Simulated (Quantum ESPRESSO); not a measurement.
Runs of Quantum ESPRESSO 7.5 on Ta2InS4. The cell holds a slab with vacuum, 7 atoms: a = 3.316 Å, b = 3.316 Å, c = 26.937 Å, α = 90.00°, β = 90.00°, γ = 120.00°. 

| smearing | gap on the mesh (eV) | largest force (eV/Å) | work function (eV) |
| --- | --- | --- | --- |
| gaussian 0.025 eV | none | 0.28 | 5.76 |
| gaussian 0.05 eV | none | (a) | 5.76 |
| gaussian 0.1 eV | none | 0.30 | 5.76 |
| gaussian 0.01 eV | none | 0.28 | 5.75 |
| gaussian 0.2 eV | none | 0.30 | 5.76 |

Alike in all rows: task work function; level PBE; potentials or basis PseudoDojo 0.4.1 SR PBE standard; no spin polarisation; cell as given; k mesh 9 × 9 × 1; cutoff (eV) 952.

Problem. Estimate the missing entries.

Solution. (a) 0.29.

A k mesh can miss the band edges, and the runs leave out spin-orbit coupling on In, Ta.

A gap of «none» marks a metal or a gap under the smearing width.

Run times: 5 timed runs behind this took 2.9 to 3.3 min of wall time each (median 3 min), on 2 MPI ranks of Arm Neoverse V1. The hosts were shared, so the times are rough.
